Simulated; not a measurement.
# RbBH4: checks on the settings of a gradient run, part 2 of 2

More tests of how the quadrupolar parameters of RbBH4 respond to changes of cell, atoms or settings. The cell is a structure deposited in the COD. Its positions were relaxed in an earlier run. Planned: a check of method with width with ecutwfc; a check of dispersion with xc.

DFT, PBE, plane-wave PAW, default files, scalar-relativistic, as far as a step names no other. The steps go on from the part before.

## Step 3: A check on settings: hamiltonian.dispersion = d4, hamiltonian.xc = r2scan

Contents of input.yaml:

```yaml
crystal:
  lattice:
    - [2.56715, -2.68395, 0.0]
    - [2.56715, 2.68395, 0.0]
    - [0.0, 0.0, 3.9098]
  atoms:
    - { symbol: Rb, position: [0.0, 0.0, 0.0] }
    - { symbol: B, position: [0.5, 0.5, 0.5] }
    - { symbol: H, position: [0.7637433708, 0.5021019256, 0.6705743] }
    - { symbol: H, position: [0.2362566292, 0.4978980744, 0.6705743] }
    - { symbol: H, position: [0.4978980744, 0.2362566292, 0.3294257] }
    - { symbol: H, position: [0.5021019256, 0.7637433708, 0.3294257] }
kpoints:
  mp_grid: { grid: [8, 8, 7] }
scf:
  occupations: { method: fermi_dirac, width: 0.02 }
hamiltonian:
  xc: r2scan
  pseudopotentials: { kind: paw }
  dispersion: d4
output:
  forces: true
  stress: true
  populations: true
  efg:
    quadrupole_moments_barn: { Rb: 0.1335, B: 0.04059, H: 0.00285783 }
    contact_densities: true
```

On the command line:

```sh
> dft run input.yaml --threads 1 --pin off --max-ram 2560MiB --backend cpu --events-out ev --progress --plain --runs-dir out
```

The program printed:

```text
Warning: RAYON_NUM_THREADS=1 ignored (pool sized by the plan → 1); use --threads N
Rb: output.efg is read without spin–orbit coupling, which moves field gradients at and beside such atoms by some per cent and up to a factor of two; PAW files take it under magnetization.noncollinear and magnetization.spin_orbit
Engine: dft, aarch64-unknown-linux-gnu
Pseudopotentials: kind: paw
Pseudopotential: Rb, paw, valence charge 9, recommended cutoff 500 eV (meta_gga), Rb.paw
Pseudopotential: B, paw, valence charge 3, recommended cutoff 500 eV (meta_gga), B.paw
Pseudopotential: H, paw, valence charge 1, recommended cutoff 500 eV (meta_gga), H.paw
Functional definition: r2SCAN
  parameter k0 = 0.174
  parameter k1 = 0.065
  parameter a1 = 4.9479
  exchange = r2scan_x(k0 = k0, k1 = k1, a1 = a1)
  correlation = r2scan_c
Crystal: 6 atoms, lattice volume = 53.878 Å³
Basis set: ecut = 500 eV, 1359 PW (Γ), exchange–correlation on 120×120×120 points (64 copies of the dense FFT grid, shifted against one another)
Bands: 14, of which v1, the nominal top of the filled ones, is band 8 counted from 1 (7 counted from 0)
Symmetry: 4 space group operations
Space group: C222 (ITA 21), of the structure as read, at distance tolerance 3.8e-5 Å
k-points: 84 of 448 (time reversal used)
Non-local potential: Rb, projectors of the file, l = 0: 3, l = 1: 2, l = 2: 2
Non-local potential: B, projectors of the file, l = 0: 2, l = 1: 2, l = 2: 1
Non-local potential: H, projectors of the file, l = 0: 2, l = 1: 1
PAW form: soft (Blöchl's): semilocal exchange-correlation on the pseudo side does not see the compensation charge
PAW frozen core: Rb, regenerated for the run's functional (the file was generated under x = pbe(κ = 0.804, μ = 0.2195149727645171), c = pbe(β = 0.06672455060314922))
PAW frozen core: B, regenerated for the run's functional (the file was generated under x = pbe(κ = 0.804, μ = 0.2195149727645171), c = pbe(β = 0.06672455060314922))
PAW one-centre angular grid: Rb, 302 points (default); XC on 160 Gauss nodes
PAW one-centre angular grid: B, 302 points (default); XC on 160 Gauss nodes
PAW one-centre angular grid: H, 302 points (default); XC on 160 Gauss nodes
Initial density: superposition of atomic densities (neutral atoms: chi_scale 0, normalization atom), corrected by the library's trained network
Initial wavefunctions: pseudopotential atomic-orbital guess
Functional: x = r2scan, c = r2scan; τ floored in thin density (d = 2e-4 eV/Å³)
SCF iter   1: F=—  HF=-3500.068571 eV  |F-HF|=—  |Δ(HF+E_count)|=         —  Δρ=4.41e-3  dr2=5.40e-3  dr2_τ=2.19e-1  ethr=1.77e-3  ⟨swp⟩=6.5  Hψ=8406  notcnv=0
preconditioner: auto → none  [insulator: Δε(μ)=5.494 eV  Ē_g=15.147 eV  σ=0.020 eV  W_gap=1.00  n_scr=6 (ndim 8)  ℏωp=18.9 eV  f_vac=0.000  D(μ)=0.00/eV (n_scr^D=0)  ε∞_Penn≈2.6]
SCF iter   2: F=—  HF=-3499.993609 eV  |F-HF|=—  |Δ(HF+E_count)|=   7.50e-2  Δρ=2.82e-3  dr2=2.18e-3  dr2_τ=1.08e-4  ethr=3.37e-5  ⟨swp⟩=3.0  Hψ=3249  notcnv=0  defer=140
SCF iter   3: F=—  HF=-3499.994444 eV  |F-HF|=—  |Δ(HF+E_count)|=   8.34e-4  Δρ=1.80e-3  dr2=2.15e-3  dr2_τ=1.12e-4  ethr=1.36e-5  ⟨swp⟩=2.1  Hψ=2006  notcnv=0  defer=140
SCF iter   4: F=—  HF=-3499.993947 eV  |F-HF|=—  |Δ(HF+E_count)|=   4.97e-4  Δρ=6.92e-4  dr2=2.89e-4  dr2_τ=5.03e-6  ethr=1.35e-5  ⟨swp⟩=2.0  Hψ=1552  notcnv=0  defer=140
SCF iter   5: F=—  HF=-3499.993877 eV  |F-HF|=—  |Δ(HF+E_count)|=   7.07e-5  Δρ=3.57e-5  dr2=3.06e-7  dr2_τ=3.31e-7  ethr=1.81e-6  ⟨swp⟩=2.0  Hψ=1372  notcnv=0  defer=140
SCF iter   6: F=—  HF=-3499.993879 eV  |F-HF|=—  |Δ(HF+E_count)|=   2.20e-6  Δρ=8.04e-6  dr2=2.16e-8  dr2_τ=2.16e-9  ethr=6.25e-10  ⟨swp⟩=11.9  Hψ=7349  notcnv=0
SCF iter   7: F=-3499.993879 eV  HF=-3499.993879 eV  |F-HF|=6.43e-9  |Δ(HF+E_count)|=   9.02e-9  Δρ=4.96e-6  dr2=1.24e-8  dr2_τ=2.61e-9  ethr=1.35e-10  ⟨swp⟩=3.0  Hψ=4341  notcnv=0
SCF 1 converged in 7 iterations: F = -3499.993879 eV  dr2 = 1.24e-8
SCF converged after 7 iterations
Free energy (F): -3499.993879 eV
Harris-Foulkes:  -3499.993879 eV  (|F-HF|=6.43e-9)
Internal energy: -3499.993879 eV  (E = F + TS)
E sigma→0 (E₀):  -3499.993879 eV
Fermi energy:    5.546740 eV
--- Per-component energies (eV) ---
  E_band       = -83.250628
  E_kinetic    = 309.206678
  E_local      = -558.765421  (includes V_loc(G=0)·N_el)
  E_nonlocal   = 191.290668
  E_hartree    = 127.919183
  E_xc         = -197.322908
  E_vxc        = -249.687044  (∫ρ·V_xc dr)
  E_paw        = -2717.678405  (= ΣΔE_a)
  E_vpaw       = -43.838319  (= ΣTr[D̂ρ^β])
  E_aug_tail   = -0.002046  (compensation charges beyond the density's cutoff)
  E_vtau       = 12.707946  (kinetic-family band-sum trace: ∫τ·v_τ [+ j·A + Jᵃ·Aᵃ] dr)
  E_ewald      = -654.273629
  E_disp       = -0.202630  (pairwise vdW)
  E_core_change = -0.165369  (= ΣΔE_core)
  E_smearing   = -0.000000  (= −TS)
  E_closure    = 0.000000  (closes the sum)
  Σ components = -3499.993879   (vs F -3499.993879, Δ=0.00e0)
--- Forces (eV/Å), atoms counted from 1 ---
  atom   1  Rb     0.00000000     0.00000000     0.00000000
  atom   2  B      0.00000000     0.00000000     0.00000000
  atom   3  H     -0.10101872     0.10225687    -0.07193279
  atom   4  H      0.10101872    -0.10225687    -0.07193279
  atom   5  H      0.10101872     0.10225687     0.07193279
  atom   6  H     -0.10101872    -0.10225687     0.07193279
  max |Σ_I F_I| component: 1.39e-17 eV/Å
--- Stress (GPa, compression-positive) ---
       18.487610       0.000000       0.000000
        0.000000      15.435146       0.000000
        0.000000       0.000000      10.245511
  P = ⅓ Tr σ = 14.7228 GPa (147.228 kbar)
--- PAW observables at the nuclei: V_zz in 10²¹ V/m², potentials from the cell's mean, atoms counted from 1 ---
  atom   1  Rb V_zz =    -1.771599   η = 0.7754   by run symmetry: allowed   C_q = -5.7187 MHz
            electrostatic potential = -5304.548155 V   contact ρ = 361689.471649 e/Å³
  atom   2  B  V_zz =    +0.079578   η = 0.2917   by run symmetry: allowed   C_q = +0.0781 MHz
            electrostatic potential = -324.453899 V   contact ρ = 484.835065 e/Å³
  atom   3  H  V_zz =    +2.201320   η = 0.1020   by run symmetry: allowed   C_q = +0.1521 MHz
            electrostatic potential = -42.330921 V   contact ρ = 3.335938 e/Å³
  atom   4  H  V_zz =    +2.201320   η = 0.1020   by run symmetry: allowed   C_q = +0.1521 MHz
            electrostatic potential = -42.330921 V   contact ρ = 3.335938 e/Å³
  atom   5  H  V_zz =    +2.201320   η = 0.1020   by run symmetry: allowed   C_q = +0.1521 MHz
            electrostatic potential = -42.330921 V   contact ρ = 3.335938 e/Å³
  atom   6  H  V_zz =    +2.201320   η = 0.1020   by run symmetry: allowed   C_q = +0.1521 MHz
            electrostatic potential = -42.330921 V   contact ρ = 3.335938 e/Å³
--- Band table (eV; the first three rows and the last of 84) ---
  k-point 0: bands = ["-22.5564", "-6.1295", "-5.9242", "-5.8672", "-5.3427", "1.3034", "2.5108", "2.7697", "8.6424", "8.8344", "11.3775", "13.5672", "13.8884", "15.0325"]
  k-point 1: bands = ["-22.5478", "-6.5792", "-5.9042", "-5.8512", "-4.8315", "1.0280", "2.4885", "2.7085", "8.3353", "9.6754", "11.8176", "13.5747", "13.7462", "14.3103"]
  k-point 2: bands = ["-22.5284", "-7.1260", "-5.8587", "-5.8148", "-4.0909", "0.3733", "2.4379", "2.5690", "8.5088", "10.9449", "12.5614", "12.7840", "13.5599", "13.6707"]
  k-point 83: bands = ["-22.3689", "-6.6253", "-6.5748", "-6.2359", "-3.3605", "-0.2940", "-0.0982", "1.0262", "11.5595", "12.0801", "13.0710", "13.8556", "14.8150", "15.3312"]
--- Löwdin populations: 6 sites ---
  site symbol       q [e]
     0     Rb      8.0523
     1      B      3.7160
     2      H      1.0432
     3      H      1.0432
     4      H      1.0432
     5      H      1.0432
  spilling = 0.003697 (of n_electrons = 16.000000)
```

It took 26 s on 1 thread of Arm Neoverse V1, shared host; peak memory 0.48 GiB.

At the end: gap on the mesh 5.57 eV, largest force 0.161 eV/Å, pressure 14.7 GPa.

Beside the values of step 1 (V_zz in 10²¹ V/m²):

```csv
site,atoms,"V_zz, PBE relaxed","V_zz, new settings","η, PBE relaxed","η, new settings"
Rb,1,-1.65,-1.77,0.95,0.78
B,2,0.081,0.080,0.21,0.29
H,"3, 4, 5, …",2.20,2.20,0.10,0.10
```

The sizes of the gradients above 0.15 moved by 7 % at Rb (-1.65 to -1.77). An added dispersion term adds to energy, forces and stress but leaves the density alone.

## Step 4: What came out

This closing draws on all 2 parts.

| quantity | value |
| --- | --- |
| state (step 1) | gap on the mesh 5.13 eV, largest force 0.018 eV/Å, pressure 16.5 GPa |
| V_zz by site, step 1 (10²¹ V/m²) | Rb -1.65, B 0.081, H 2.20 |
| largest C_Q in size, step 1 | 5.34 MHz, ⁸⁷Rb at Rb |
| step 2 (scf.occupations.method = methfessel_paxton, scf.occupations.width = 0.01, basis.ecutwfc = 51.4 Ry) against step 1 | 1.0 % at H (2.200 to 2.178) |
| step 3 (hamiltonian.dispersion = d4, hamiltonian.xc = r2scan) against step 1 | 7 % at Rb (-1.65 to -1.77) |

What this shows: The largest gradient sits at H (1 B at 1.18 Å). At this cell the PBE pressure is 17 GPa, so with PBE the cell would grow if it were relaxed. The lattice is static: at room temperature BH₄ may turn and average the couplings of its hydrogen. The program warns that gradients near heavy atoms lack spin–orbit coupling.

These are semilocal Kohn-Sham gaps, which aren't the measured quantity. Such gaps usually fall short of the measured ones.
